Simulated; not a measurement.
# Bi₂Se₃: P on a Bi site

Method: DFT PBE, scalar-relativistic, plane waves, PAW. Settings: 420 eV cutoff, 2×2×2 k-mesh, shifted by half a step, Gaussian smearing of 0.01 eV, no spin polarisation.

Host crystal, relaxed:

```
Bi Se
1.0
     2.09458    1.20931   10.50463
    -2.09458    1.20931   10.50463
     0.00000   -2.41862   10.50463
Bi Se
2 3
Direct
  0.39525 0.39525 0.39525
  0.60475 0.60475 0.60475
  0.00000 0.00000 0.00000
  0.22185 0.22185 0.22185
  0.77815 0.77815 0.77815
```

Supercell of 45 atoms, rows in host cell vectors: -1 2 0; -2 1 0; 0 -3 3. Atoms relax at the host's cell, keeping the symmetry that the supercell leaves at the site. The cell is small, so energies carry finite-size errors of tenths of an eV. The host's Kohn–Sham gap is 0.70 eV. Atoms are taken from and returned to the elements' standard states.

Spin-orbit coupling is left out, which matters for the bands and energies of heavy elements.

Defect: P on a Bi site set at (0.395, 0.395, 0.395) of the host cell. Before relaxation its nearest neighbours are 3 Se at 2.88 Å, 3 Se at 3.11 Å.

```tsv
charge	E_f at the valence band top (eV)	moment (μB)	largest move (Å)	atoms near the site
0	1.18	0.00	0.39	3 Se at 2.37 Å, 2 Se at 3.34 Å, 1 Se at 3.35 Å
```

Cost: 5 of the runs behind this (inputs of 2 to 45 atoms) took 5.6 s to 14 min of wall time each (median 23 s), on 1 to 4 threads of AMD EPYC 9R45 (Zen 5) or virtual AMD Turin (Zen 5), where recorded. For example: PBE single point, 25 s on 4 threads; PBE relaxation, 14 min on 4 threads. This isn't a like-for-like benchmark. Some machines were shared with other jobs. The program was a development build.
